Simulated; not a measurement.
AlH3 with Sn replacing Al: gradients before and after relaxing the atoms

Start: a supercell of AlH3 (space group R-3c) built from a COD entry, with all atoms left at the host's positions.

```cif
data_Al7SnH24
_symmetry_space_group_name_H-M 'R-3:H'
_symmetry_Int_Tables_number 148
_cell_length_a 8.8618
_cell_length_b 8.8618
_cell_length_c 11.7744
_cell_angle_alpha 90.000
_cell_angle_beta 90.000
_cell_angle_gamma 120.000
loop_
_atom_site_label
_atom_site_type_symbol
_atom_site_symmetry_multiplicity
_atom_site_Wyckoff_symbol
_atom_site_fract_x
_atom_site_fract_y
_atom_site_fract_z
Sn Sn 3 a 0.0000 0.0000 0.0000
Al2 Al 9 e 0.1667 0.8333 0.3333
Al5 Al 3 b 0.0000 0.0000 0.5000
Al6 Al 9 d 0.8333 0.1667 0.1667
H9 H 18 f 0.9807 0.1473 0.5833
H10 H 18 f 0.4807 0.6473 0.5833
H11 H 18 f 0.9807 0.6473 0.5833
H12 H 18 f 0.8140 0.8140 0.2500
```

One atom of each set is listed; the run and its k-mesh use a cell of 32 atoms with edges of 6.45, 6.45, 6.45 Å.

The numbers come from a DFT calculation (PBE, plane waves and PAW, scalar-relativistic, 420 eV cutoff, Γ-centred 3×3×3 k-points, Fermi–Dirac smearing 0.01 eV, cell charge +1).

The largest force at the start is 1.3 eV/Å. Relaxing the ions at fixed cell moves them by 0.226 Å at most (atom 22, H) and 0.111 Å rms.

```
site  moved (Å)                          first shell before                           first shell after  V_zz before (10²¹ V/m²)  η before
  Sn      0.000                               6 H at 1.71 Å                               6 H at 1.84 Å                    -0.22      0.00
 Al2      0.000                               6 H at 1.71 Å                          6 H at 1.70–1.75 Å                    -0.52      0.11
 Al5      0.000                               6 H at 1.71 Å                               6 H at 1.72 Å                   <0.005         –
 Al6      0.000                               6 H at 1.71 Å                          6 H at 1.71–1.75 Å                     1.42      0.02
  H9      0.021                  2 Al at 1.71 Å, angle 141°             2 Al at 1.70–1.72 Å, angle 140°                     1.32      0.16
 H10      0.226  1 Al at 1.71 Å, 1 Sn at 1.71 Å, angle 141°  1 Al at 1.75 Å, 1 Sn at 1.84 Å, angle 128°                     1.68      0.15
 H11      0.099                  2 Al at 1.71 Å, angle 141°             2 Al at 1.71–1.75 Å, angle 137°                     1.32      0.15
 H12      0.061                  2 Al at 1.71 Å, angle 141°             2 Al at 1.71–1.74 Å, angle 138°                     1.32      0.15
```

Problem. How do the gradients change?

Solution. 

| site | V_zz after | η after | change of V_zz |
| --- | --- | --- | --- |
| Sn | -0.11 | 0.00 | +0.11 |
| Al2 | -1.00 | 0.33 | -0.48 |
| Al5 | 0.088 | 0.00 | +0.09 |
| Al6 | 1.68 | 0.09 | +0.26 |
| H9 | 1.30 | 0.16 | -0.02 |
| H10 | 1.07 | 0.29 | -0.61 |
| H11 | 1.18 | 0.20 | -0.14 |
| H12 | 1.21 | 0.18 | -0.11 |

The largest change of V_zz is on H10, from 1.68 to 1.07. In per cent, |V_zz| changes by +18 to +92 on Al, -37 to -2 on H (all sites that start above 0.5). Where |V_zz| stays above 0.1, η moves most on Al2, from 0.11 to 0.33.

The defect repeats with the cell of 32 atoms, so it feels its images: sites between two images don't show the values beside a lone defect, and zeros or small values of η there can come from the images' arrangement. Al and H carry a gradient in the pure host already, so the values there aren't the defect's effect alone. A uniform background compensates the cell's charge. Without spin–orbit coupling (the program notes it for Sn) the gradients can shift by some per cent, and by up to a factor of two, as the program warns.
Before: The cell keeps the host's lattice, where the PBE pressure is 8 GPa (in a charged cell this depends on the convention for the mean potential). The neighbours have not yet relaxed around the defect (largest force 1.3 eV/Å), so a real crystal will differ.
After: The relaxation keeps the site symmetry -3 of the start, so the impurity can't leave its site; a start off the site could end lower.

Time and hardware: of two timed runs behind this (inputs of 32 atoms), the shorter took 16 s of wall time and the longer 35 s, on one thread of Arm Neoverse V1. Launch command: `dft run input.yaml --threads 1 --pin off --max-ram 2560MiB --backend cpu --events-out ev --progress --plain --runs-dir out`. The machines were shared, so the times are rough. The program was a development build.
